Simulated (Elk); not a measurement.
Deep levels in TiSe

```
Ti Se
1.0
     3.55900    0.00000    0.00000
    -1.77950    3.08218    0.00000
     0.00000    0.00000    6.22000
Ti Se
2 2
Direct
  0.00000 0.00000 0.00000
  0.00000 0.00000 0.50000
  0.33333 0.66667 0.25000
  0.66667 0.33333 0.75000
```

Atoms are numbered in the order listed.

The cell comes from COD entry 9008919, which wasn't checked; take it as a given geometry.

Computed with DFT, PBE, all-electron APW+lo, Dirac cores, scalar-relativistic bands in Elk 11.2.3 with local patches.

Numerical set-up: a Γ-centred 11×11×6 k mesh, Fermi–Dirac smearing of 0.0816 eV, R·Kmax = 8 on the mean sphere radius, lmax = 10, no spin polarisation; no run of a second program bears this one out, and levels, gaps and moments can depend on Elk's basis and start.

Levels are Kohn–Sham eigenvalues in eV below the Fermi level. Cores are solved by the Dirac equation on point nuclei, without Breit or QED terms; the bands are scalar-relativistic. These are initial-state values: measured binding energies are usually larger (except deep s levels of the heaviest atoms), while splittings and shifts carry over better.

Se3 (sphere radius 2.24 bohr, 32.20 e inside): 1s 12496.8, 2s 1602.23, 2p1/2 1436.88, 2p3/2 1395.12, 3s 209.22, 3p1/2 152.69, 3p3/2 146.82

Q: List the core levels of Ti1.

A: 1s 4862.9, 2s 531.59, 2p1/2 442.77, 2p3/2 437.00.

Q: What are the spin–orbit splittings of the core shells of Ti1?

A: 2p 5.8 eV.

Time and hardware: the Elk run behind this (4 atoms in its input) took 3.4 min on one thread (processor not recorded).
